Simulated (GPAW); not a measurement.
Runs of GPAW 26.7.0 on CuI. Symmetry: P6_3mc, No. 186, hexagonal system. Conventional cell: a = 4.310 Å, b = 4.310 Å, c = 7.090 Å, α = 90.00°, β = 90.00°, γ = 120.00°. I (site symmetry 3m) has 4 Cu at 2.62 to 2.73 Å as nearest neighbours. Cu (site symmetry 3m) has 4 I at 2.62 to 2.73 Å as nearest neighbours. Measurements of this composition are mostly on another form, of space group No. 216.

| task | level | potentials or basis | U | k mesh | cutoff (eV) | smearing | response ecut | maxiter | response k mesh | response bands | kernels | gap on the mesh (eV) | pressure (GPa) | largest force (eV/Å) |
| --- | --- | --- | --- | --- | --- | --- | --- | --- | --- | --- | --- | --- | --- | --- |
| dielectric tensor | LDA | the program's PAW data sets (release 1.2.1) made for this functional, pw | - | 6 × 6 × 3 | 450 | fermi-dirac 0.001 eV | 80 eV | 150 | 11 × 11 × 6 | 58 | ["RPA", "ALDA", "ALDA_X"] | 0.94 | - | - |
| band structure | PBEsol+U | PAW data sets generated in the run's folder for this functional, pw | Cu d U = 4 eV | 6 × 6 × 4 | 600 | fermi-dirac 0.05 eV | - | 150 | - | - | - | 1.62 | -1.7 | 0.16 |
| band structure | PBEsol+U | PAW data sets generated in the run's folder for this functional, pw | Cu d U = 8 eV | 6 × 6 × 4 | 600 | fermi-dirac 0.05 eV | - | 150 | - | - | - | 2.15 | (b) | (a) |
| single point | LDA | the program's PAW data sets (release 1.2.1) made for this functional, pw | - | 6 × 6 × 3 | 450 | fermi-dirac 0.05 eV | - | 120 | - | - | - | 0.94 | -5.5 | 0.13 |
| band structure | PBEsol | PAW data sets generated in the run's folder for this functional, pw | - | 6 × 6 × 4 | 600 | fermi-dirac 0.05 eV | - | 150 | - | - | - | 1.01 | -2.6 | 0.15 |
| band structure | PBEsol+U | PAW data sets generated in the run's folder for this functional, pw | Cu d U = 6 eV | 6 × 6 × 4 | 600 | fermi-dirac 0.05 eV | - | 150 | - | - | - | 1.90 | -1.3 | 0.16 |
| single point | PBEsol | PAW data sets generated in the run's folder for this functional, pw | - | 6 × 6 × 3 | 450 | fermi-dirac 0.05 eV | - | 120 | - | - | - | 1.01 | -3.6 | 0.15 |

Alike in all rows: no spin polarisation; cell as given.

Q: Estimate the missing entries.

A: (a) 0.17; (b) -0.9.

Caveats: spin-orbit coupling is left out, which moves the levels of the heavy elements; with these Cu and Au data sets, volumes or pressures lay over 1.5 % or 2 GPa off other programs in two to four cells of ten (some runs); the cutoff is short for stress and forces, so pressures can be off by a GPa or more (some runs); the long-wavelength limit can be off by several per cent where d states take part (some runs); an odd mesh through Γ misses points on the zone boundary, where band edges often lie (some runs).

A k mesh can miss the band edges, and the runs leave out spin-orbit coupling on I.

Timing: 7 timed runs behind this (inputs of 4 atoms) took 32 s to 14 min of wall time each (median 3.6 min), on one thread of various Arm Neoverse and Intel Xeon processors. Among them: LDA single point, 32 s; PBEsol single point, 35 s; PBEsol+U band structure (3 runs), 3.6 to 3.7 min each; PBEsol band structure, 3.7 min. Each time covers all that its run computed. The hosts were shared, so the times are rough.
